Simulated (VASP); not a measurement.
# Settings for GaSe: equation of state

GaSe, P6_3/mmc (no. 194), 8 atoms in the cell. VdW-DF2; PAW potentials Se, Ga_d (PBE set). VASP 6.6.1.

Wanted: equilibrium volume within 1 %; bulk modulus within 5 %.

What the run is for: equation of state; Accuracy asked: screening.

The series start from Plane-wave cutoff (eV): 370; k-point mesh: 7 × 7 × 2; Volumes: 5 from 0.92 to 1.08; Precision mode (PREC): Accurate; Electronic threshold (eV): 1e-6; Aspherical gradient terms in the spheres (LASPH): yes; Start of each volume: each volume from scratch. Each series keeps the choices made before it, and each single choice may use up half of a tolerance. Times cover all steps of a run.

## Plane-wave cutoff (eV)

| Plane-wave cutoff (eV) | Equilibrium volume (Å³/atom) | Bulk modulus (GPa) | Time (s) |
|---|---|---|---|
| 230 | 27.75 | 41.91 | 260 |
| 280 | 27.62 | 42.41 | 399 |
| 330 | 27.57 | 43.68 | 581 |
| 370 | 27.58 | 43.38 | 656 |
| 430 | 27.59 | 43.37 | 840 |
| 500 | 27.58 | 43.44 | 951 |
| 600 (reference) | 27.59 | 43.25 | 1220 |

Chosen: 280, the loosest value from which every tighter one stays within half of the tolerance.

## k-point mesh

| k-point mesh | Equilibrium volume (Å³/atom) | Bulk modulus (GPa) | Time (s) |
|---|---|---|---|
| 2 × 2 × 1 | no result | no result | 56 |
| 3 × 3 × 1 | 28.2 | 40.95 | 59 |
| 4 × 4 × 1 | 27.82 | 40.87 | 105 |
| 5 × 5 × 1 | 27.72 | 40.86 | 126 |
| 6 × 6 × 2 | 27.66 | 41.73 | 392 |
| 7 × 7 × 2 | 27.62 | 42.41 | 399 |
| 9 × 9 × 2 | 27.6 | 42.73 | 387 |
| 11 × 11 × 3 (reference) | 27.6 | 42.99 | 421 |

Chosen: 7 × 7 × 2.

## Volumes

| Volumes | Equilibrium volume (Å³/atom) | Bulk modulus (GPa) | Time (s) |
|---|---|---|---|
| 5 from 0.88 to 1.12 | 27.58 | 43.68 | 371 |
| 5 from 0.92 to 1.08 | 27.62 | 42.41 | 399 |
| 7 from 0.91 to 1.09 (reference) | 27.57 | 43.93 | 511 |

Chosen: 7 from 0.91 to 1.09; the one before it in the list is off by more than half of the tolerance.

## Precision mode (PREC)

| Precision mode (PREC) | Equilibrium volume (Å³/atom) | Bulk modulus (GPa) | Time (s) |
|---|---|---|---|
| SingleN | 26.75 | 76.28 | 81 |
| Normal | 27.64 | 42.84 | 243 |
| Accurate (reference) | 27.57 | 43.93 | 511 |

Chosen: Normal.

## Electronic threshold (eV)

| Electronic threshold (eV) | Equilibrium volume (Å³/atom) | Bulk modulus (GPa) | Time (s) |
|---|---|---|---|
| 0.001 | 27.64 | 42.84 | 148 |
| 0.0001 | 27.64 | 42.84 | 158 |
| 1e-5 | 27.64 | 42.84 | 167 |
| 1e-6 | 27.64 | 42.84 | 243 |
| 1e-7 (reference) | 27.64 | 42.84 | 224 |

Chosen: 0.001.

## Aspherical gradient terms in the spheres (LASPH)

| Aspherical gradient terms in the spheres (LASPH) | Equilibrium volume (Å³/atom) | Bulk modulus (GPa) | Time (s) |
|---|---|---|---|
| yes | 27.64 | 42.84 | 148 |
| no | 27.65 | 42.9 | 129 |

Chosen: yes; no other choice that stays within half of the tolerance saves 30 % of the time.

## Start of each volume

| Start of each volume | Equilibrium volume (Å³/atom) | Bulk modulus (GPa) | Time (s) |
|---|---|---|---|
| each volume from scratch | 27.64 | 42.84 | 148 |
| orbitals of the volume before (WAVECAR) | 27.65 | 42.56 | 117 |

Chosen: each volume from scratch.

## All choices together

| Input | Equilibrium volume (Å³/atom) | Bulk modulus (GPa) | Time (s) |
|---|---|---|---|
| the program's defaults (naive) | 27.92 | 39.02 | 36 |
| chosen settings | 27.64 | 42.84 | 148 |
| reference settings throughout | 27.58 | 43.37 | 1967 |

The tolerance is met.

## The input

INCAR:
```
SYSTEM = GaSe
  GGA = ML
  LUSE_VDW = .True.
  AGGAC = 0.0
  ZAB_VDW = -1.8867
  ISMEAR = 0
  SIGMA = 0.03
  LWAVE = .False.
  LCHARG = .False.
  ISIF = 2
  NSW = 0
  PREC = Normal
  LASPH = .True.
  LREAL = .False.
  ALGO = Normal
  EDIFF = 0.001
  NELM = 120
  GGA_COMPAT = .False.
  ENCUT = 280
  EFERMI = MIDGAP
  KPAR = 8
```

KPOINTS:
```
Automatic mesh
0
Gamma
  7 7 2
  0 0 0
```

POSCAR.step1:
```
GaSe
1.0
    3.6261929894      0.0000000000      0.0000000000
   -1.8130964947      3.1403752479      0.0000000000
    0.0000000000      0.0000000000     15.4263405127
Se Ga
4 4
Direct
    0.6666666667      0.3333333333      0.4000000000
    0.3333333333      0.6666666667      0.9000000000
    0.6666666667      0.3333333333      0.1000000000
    0.3333333333      0.6666666667      0.6000000000
    0.6666666667      0.3333333333      0.8230000000
    0.3333333333      0.6666666667      0.3230000000
    0.6666666667      0.3333333333      0.6770000000
    0.3333333333      0.6666666667      0.1770000000
```

POSCAR.step2:
```
GaSe
1.0
    3.6656112188      0.0000000000      0.0000000000
   -1.8328056094      3.1745124359      0.0000000000
    0.0000000000      0.0000000000     15.5940312646
Se Ga
4 4
Direct
    0.6666666667      0.3333333333      0.4000000000
    0.3333333333      0.6666666667      0.9000000000
    0.6666666667      0.3333333333      0.1000000000
    0.3333333333      0.6666666667      0.6000000000
    0.6666666667      0.3333333333      0.8230000000
    0.3333333333      0.6666666667      0.3230000000
    0.6666666667      0.3333333333      0.6770000000
    0.3333333333      0.6666666667      0.1770000000
```

POSCAR.step3:
```
GaSe
1.0
    3.7041994358      0.0000000000      0.0000000000
   -1.8520997179      3.2079308121      0.0000000000
    0.0000000000      0.0000000000     15.7581910257
Se Ga
4 4
Direct
    0.6666666667      0.3333333333      0.4000000000
    0.3333333333      0.6666666667      0.9000000000
    0.6666666667      0.3333333333      0.1000000000
    0.3333333333      0.6666666667      0.6000000000
    0.6666666667      0.3333333333      0.8230000000
    0.3333333333      0.6666666667      0.3230000000
    0.6666666667      0.3333333333      0.6770000000
    0.3333333333      0.6666666667      0.1770000000
```

POSCAR.step4:
```
GaSe
1.0
    3.7420000000      0.0000000000      0.0000000000
   -1.8710000000      3.2406670610      0.0000000000
    0.0000000000      0.0000000000     15.9190000000
Se Ga
4 4
Direct
    0.6666666667      0.3333333333      0.4000000000
    0.3333333333      0.6666666667      0.9000000000
    0.6666666667      0.3333333333      0.1000000000
    0.3333333333      0.6666666667      0.6000000000
    0.6666666667      0.3333333333      0.8230000000
    0.3333333333      0.6666666667      0.3230000000
    0.6666666667      0.3333333333      0.6770000000
    0.3333333333      0.6666666667      0.1770000000
```

POSCAR.step5:
```
GaSe
1.0
    3.7790519146      0.0000000000      0.0000000000
   -1.8895259573      3.2727549603      0.0000000000
    0.0000000000      0.0000000000     16.0766241124
Se Ga
4 4
Direct
    0.6666666667      0.3333333333      0.4000000000
    0.3333333333      0.6666666667      0.9000000000
    0.6666666667      0.3333333333      0.1000000000
    0.3333333333      0.6666666667      0.6000000000
    0.6666666667      0.3333333333      0.8230000000
    0.3333333333      0.6666666667      0.3230000000
    0.6666666667      0.3333333333      0.6770000000
    0.3333333333      0.6666666667      0.1770000000
```

POSCAR.step6:
```
GaSe
1.0
    3.8153911815      0.0000000000      0.0000000000
   -1.9076955908      3.3042256886      0.0000000000
    0.0000000000      0.0000000000     16.2312165201
Se Ga
4 4
Direct
    0.6666666667      0.3333333333      0.4000000000
    0.3333333333      0.6666666667      0.9000000000
    0.6666666667      0.3333333333      0.1000000000
    0.3333333333      0.6666666667      0.6000000000
    0.6666666667      0.3333333333      0.8230000000
    0.3333333333      0.6666666667      0.3230000000
    0.6666666667      0.3333333333      0.6770000000
    0.3333333333      0.6666666667      0.1770000000
```

POSCAR.step7:
```
GaSe
1.0
    3.8510511099      0.0000000000      0.0000000000
   -1.9255255550      3.3351080925      0.0000000000
    0.0000000000      0.0000000000     16.3829189254
Se Ga
4 4
Direct
    0.6666666667      0.3333333333      0.4000000000
    0.3333333333      0.6666666667      0.9000000000
    0.6666666667      0.3333333333      0.1000000000
    0.3333333333      0.6666666667      0.6000000000
    0.6666666667      0.3333333333      0.8230000000
    0.3333333333      0.6666666667      0.3230000000
    0.6666666667      0.3333333333      0.6770000000
    0.3333333333      0.6666666667      0.1770000000
```

Commands (each step's output is kept before the next begins):
```
cat potpaw_PBE.64/Se/POTCAR potpaw_PBE.64/Ga_d/POTCAR > POTCAR
cp POSCAR.step1 POSCAR
mpirun -np 8 vasp_std > vasp.out
cp POSCAR.step2 POSCAR
mpirun -np 8 vasp_std > vasp.out
cp POSCAR.step3 POSCAR
mpirun -np 8 vasp_std > vasp.out
cp POSCAR.step4 POSCAR
mpirun -np 8 vasp_std > vasp.out
cp POSCAR.step5 POSCAR
mpirun -np 8 vasp_std > vasp.out
cp POSCAR.step6 POSCAR
mpirun -np 8 vasp_std > vasp.out
cp POSCAR.step7 POSCAR
mpirun -np 8 vasp_std > vasp.out
```

Limits: The minimum lies outside the volumes run, so volume and modulus are extrapolated and a better centred series is needed; every volume keeps the cell's shape and the atoms' fractional positions, so the modulus is that of a clamped cell, stiffer than the relaxed one, above all in layered crystals.

The chosen input took VASP 6.6.1 148 s on 8 cores (Intel Xeon Platinum 8259CL @ 2.50GHz (Skylake/Cascade Lake)), a shared host.

## An input that fails: cutoff far too low

The electronic steps end as usual, but the curve of energy over volume can't be fitted.

Changes against the starting input:
```
(all steps)
- PREC = Accurate
- NELM = 120
- ENCUT = 370
+ PREC = Low
+ NELM = 94
+ ENCUT = 170
```
